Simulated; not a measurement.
**MnSe under changes of volume**

One of the cells (20.443 Å³/atom); the others are scaled copies at fixed shape and fractional positions:

```
Se Mn
1.0
     0.00000    2.73429    2.73429
     2.73429    0.00000    2.73429
     2.73429    2.73429    0.00000
Se Mn
1 1
Direct
  0.50000 0.50000 0.50000
  0.00000 0.00000 0.00000
```

The cell is a database's computed one.

* Program: an electronic-structure code
* Functional: PBEsol
* Dispersion: D4
* Potentials or basis: built-in PAW
* Cutoff: 420 eV (not typed: the program's choice for these potentials)
* k mesh: 8 × 8 × 8
* Occupations: fermi-dirac, width 0.05 eV
* Spin: collinear spin, ferromagnetic start
* Starting moments: [0.0, 4.0] μB

| volume (Å³/atom) | energy over the lowest point (meV/atom) | pressure (GPa) | moment (μB per cell) |
| --- | --- | --- | --- |
| 19.216 | 0.00 | -4.8 | 4.63 |
| 19.625 | ? | ? | ? |
| 20.034 | 29.79 | -7.0 | 4.67 |
| 20.443 | 49.20 | -8.0 | 4.69 |
| 20.851 | 70.72 | -8.7 | 4.73 |
| 21.260 | 93.74 | -9.2 | 4.77 |
| 21.669 | 117.91 | -9.7 | 4.81 |

Task: What does the run at 19.625 Å³/atom give?

Result: Energy over the lowest point 13.33 meV/atom; pressure -5.9 GPa; moment 4.66 μB per cell.

Worked out: A Birch-Murnaghan fit of order 3 (a polynomial in V^(-2/3)) to the other rows has no minimum within the range. It gives 13.12 meV/atom at 19.625 Å³/atom, against the run's 13.33, and -dE/dV = -5.9 GPa, against -5.9. A parabola through the other rows of the moment, of slope 0.0461 μB per Å³/atom there, gives 4.65 μB, against the run's 4.66.

Energies are extrapolated to zero smearing.

Caveats: a cell with one magnetic atom can't hold antiferromagnetic order, which such compounds often take; pairwise dispersion overbinds metals, which lowers pressure and volume; the PAW data sets come from PBE, with cores solved anew for the run's functional, which leaves a small shift of forces and pressure.

Cost: 7 timed runs behind this (PBEsol+D4 single point; inputs of 2 atoms) needed 2.4 to 3.1 s of wall time each (median 2.6 s), on 2 threads of Arm Neoverse V1. Launch command: `dft run input.yaml --threads 2 --pin off --max-ram 5120MiB --backend cpu --events-out ev --progress --plain --runs-dir out`. The hosts were shared, so the times are rough. The program was a development build.
